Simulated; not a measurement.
**Relaxation of HfSi23Ge24**

These are results of DFT PBE, scalar-relativistic, plane waves, PAW, not measurements. Run with 420 eV cutoff, 2×2×2 k-mesh, shifted by half a step, Gaussian smearing of 0.02 eV, no spin polarisation.

What was changed: Hf on a Si site (Wyckoff letter b), charge +0, atoms relaxed at the host's cell.

Spin–orbit coupling is left out, which can shift energies with elements as heavy as these.

In a supercell of 48 atoms the defect feels its periodic images.

Spin polarisation was left out.

Command:

```bash
dft run input.yaml --threads 4 --pin off --max-ram 6144MiB --backend cpu --events-out ev --progress --plain --runs-dir out
```

Input:

```yaml
crystal:
  lattice:
    - [3.9429690453, -6.8294227191, -6.5099937643]
    - [-7.8859380906, 0.0, -6.5099937643]
    - [3.9429690453, 6.8294227191, -6.5099937643]
  atoms:
    - { symbol: Hf, position: [0.5417871184, 0.3751204518, 0.2084537851] }
    - { symbol: Si, position: [0.2084537851, 0.0417871184, 0.8751204518] }
    - { symbol: Si, position: [0.8751204518, 0.2084537851, 0.0417871184] }
    - { symbol: Si, position: [0.3751204518, 0.7084537851, 0.0417871184] }
    - { symbol: Si, position: [0.3751204518, 0.2084537851, 0.5417871184] }
    - { symbol: Si, position: [0.0417871184, 0.8751204518, 0.2084537851] }
    - { symbol: Si, position: [0.7084537851, 0.5417871184, 0.8751204518] }
    - { symbol: Si, position: [0.0417871184, 0.3751204518, 0.7084537851] }
    - { symbol: Si, position: [0.7084537851, 0.0417871184, 0.3751204518] }
    - { symbol: Si, position: [0.5417871184, 0.8751204518, 0.7084537851] }
    - { symbol: Si, position: [0.2084537851, 0.5417871184, 0.3751204518] }
    - { symbol: Si, position: [0.8751204518, 0.7084537851, 0.5417871184] }
    - { symbol: Si, position: [0.5417871184, 0.7084537851, 0.3751204518] }
    - { symbol: Si, position: [0.2084537851, 0.3751204518, 0.0417871184] }
    - { symbol: Si, position: [0.8751204518, 0.5417871184, 0.2084537851] }
    - { symbol: Si, position: [0.3751204518, 0.0417871184, 0.2084537851] }
    - { symbol: Si, position: [0.3751204518, 0.5417871184, 0.7084537851] }
    - { symbol: Si, position: [0.0417871184, 0.2084537851, 0.3751204518] }
    - { symbol: Si, position: [0.7084537851, 0.8751204518, 0.0417871184] }
    - { symbol: Si, position: [0.0417871184, 0.7084537851, 0.8751204518] }
    - { symbol: Si, position: [0.7084537851, 0.3751204518, 0.5417871184] }
    - { symbol: Si, position: [0.5417871184, 0.2084537851, 0.8751204518] }
    - { symbol: Si, position: [0.2084537851, 0.8751204518, 0.5417871184] }
    - { symbol: Si, position: [0.8751204518, 0.0417871184, 0.7084537851] }
    - { symbol: Ge, position: [0.6665465482, 0.4998798816, 0.3332132149] }
    - { symbol: Ge, position: [0.3332132149, 0.1665465482, 0.9998798816] }
    - { symbol: Ge, position: [0.9998798816, 0.3332132149, 0.1665465482] }
    - { symbol: Ge, position: [0.4998798816, 0.8332132149, 0.1665465482] }
    - { symbol: Ge, position: [0.4998798816, 0.3332132149, 0.6665465482] }
    - { symbol: Ge, position: [0.1665465482, 0.9998798816, 0.3332132149] }
    - { symbol: Ge, position: [0.8332132149, 0.6665465482, 0.9998798816] }
    - { symbol: Ge, position: [0.1665465482, 0.4998798816, 0.8332132149] }
    - { symbol: Ge, position: [0.8332132149, 0.1665465482, 0.4998798816] }
    - { symbol: Ge, position: [0.6665465482, 0.9998798816, 0.8332132149] }
    - { symbol: Ge, position: [0.3332132149, 0.6665465482, 0.4998798816] }
    - { symbol: Ge, position: [0.9998798816, 0.8332132149, 0.6665465482] }
    - { symbol: Ge, position: [0.6665465482, 0.8332132149, 0.4998798816] }
    - { symbol: Ge, position: [0.3332132149, 0.4998798816, 0.1665465482] }
    - { symbol: Ge, position: [0.9998798816, 0.6665465482, 0.3332132149] }
    - { symbol: Ge, position: [0.4998798816, 0.1665465482, 0.3332132149] }
    - { symbol: Ge, position: [0.4998798816, 0.6665465482, 0.8332132149] }
    - { symbol: Ge, position: [0.1665465482, 0.3332132149, 0.4998798816] }
    - { symbol: Ge, position: [0.8332132149, 0.9998798816, 0.1665465482] }
    - { symbol: Ge, position: [0.1665465482, 0.8332132149, 0.9998798816] }
    - { symbol: Ge, position: [0.8332132149, 0.4998798816, 0.6665465482] }
    - { symbol: Ge, position: [0.6665465482, 0.3332132149, 0.9998798816] }
    - { symbol: Ge, position: [0.3332132149, 0.9998798816, 0.6665465482] }
    - { symbol: Ge, position: [0.9998798816, 0.1665465482, 0.8332132149] }
  host:
    lattice:
      - [3.9429690453, 0.0, 0.0]
      - [-1.9714845226, 3.4147113596, 0.0]
      - [0.0, 0.0, 6.5099937643]
    atoms:
      - { symbol: Si, position: [0.6666666667, 0.3333333333, 0.8746386447] }
      - { symbol: Si, position: [0.3333333333, 0.6666666667, 0.3746386447] }
      - { symbol: Ge, position: [0.6666666667, 0.3333333333, 0.5003603553] }
      - { symbol: Ge, position: [0.3333333333, 0.6666666667, 0.0003603553] }
basis:
  ecutwfc: 420
  xc_grid: 2
kpoints:
  mp_grid: { grid: [2, 2, 2], shift: [0.5, 0.5, 0.5] }
hamiltonian:
  xc: pbe
scf:
  occupations: { method: gaussian, width: 0.02 }
output:
  forces: true
  stress: false
  eigenvalues: true
  charged_corrections:
    defect_position: [0.54178712, 0.37512045, 0.20845379]
    epsilon: [[14.1613, 0.0, 0.0], [0.0, 14.1613, 0.0], [0.0, 0.0, 15.2743]]
  write_density: true
  write_potential: true
  elf: true
  volumetric_format: npy
relax:
  adjacent_minimum: "off"
  f_tol: 0.025
  max_steps: 45
```

F is the free energy.

Steps:

```
step F − F(1) (eV) largest force component (eV/Å)
   1         0.0000                           2.525
   2        -0.8987                           0.146
   3        -0.9175                           0.039
   4        -0.9196                           0.011
```

Relaxed structure:

```
CELL_PARAMETERS angstrom
3.94297 -6.82942 -6.50999
-7.88594 0.00000 -6.50999
3.94297 6.82942 -6.50999
ATOMIC_POSITIONS crystal
Hf 0.54032 0.37365 0.20699
Si 0.21004 0.04338 0.87671
Si 0.87789 0.20570 0.03915
Si 0.37248 0.71122 0.03904
Si 0.37237 0.20581 0.54456
Si 0.04103 0.87617 0.20830
Si 0.71141 0.54384 0.87262
Si 0.04283 0.37497 0.70769
Si 0.71051 0.03928 0.37808
Si 0.54164 0.87436 0.70950
Si 0.20595 0.54474 0.37717
Si 0.87562 0.70895 0.54228
Si 0.54288 0.71190 0.37728
Si 0.20330 0.37608 0.04009
Si 0.87857 0.54395 0.20954
Si 0.37342 0.03663 0.20941
Si 0.37524 0.54113 0.70810
Si 0.04144 0.20857 0.37446
Si 0.70779 0.87477 0.04190
Si 0.04199 0.70930 0.87527
Si 0.71061 0.37621 0.54524
Si 0.54275 0.20676 0.86997
Si 0.20860 0.87532 0.54264
Si 0.87597 0.04193 0.70866
Ge 0.67362 0.50696 0.34029
Ge 0.33511 0.16845 0.00178
Ge 0.99713 0.33263 0.16616
Ge 0.49950 0.83047 0.16597
Ge 0.49930 0.33283 0.66380
Ge 0.16476 0.99936 0.33384
Ge 0.83395 0.66677 0.00086
Ge 0.16602 0.50051 0.83143
Ge 0.83343 0.16753 0.50062
Ge 0.66718 0.99809 0.83269
Ge 0.33419 0.66729 0.50010
Ge 0.00001 0.83335 0.66668
Ge 0.66795 0.83321 0.50312
Ge 0.31556 0.50959 0.16281
Ge 0.99988 0.66978 0.33461
Ge 0.49615 0.14889 0.34292
Ge 0.50024 0.66521 0.83270
Ge 0.16603 0.33357 0.49855
Ge 0.83188 0.99936 0.16690
Ge 0.16503 0.83676 0.99897
Ge 0.83645 0.50128 0.66654
Ge 0.67625 0.32948 0.98222
Ge 0.33231 0.99837 0.67009
Ge 0.00343 0.16564 0.83170
```

The run converged. Time: 2.5 min on 4 threads of Arm Neoverse V1 (shared host), peak memory 2.9 GiB.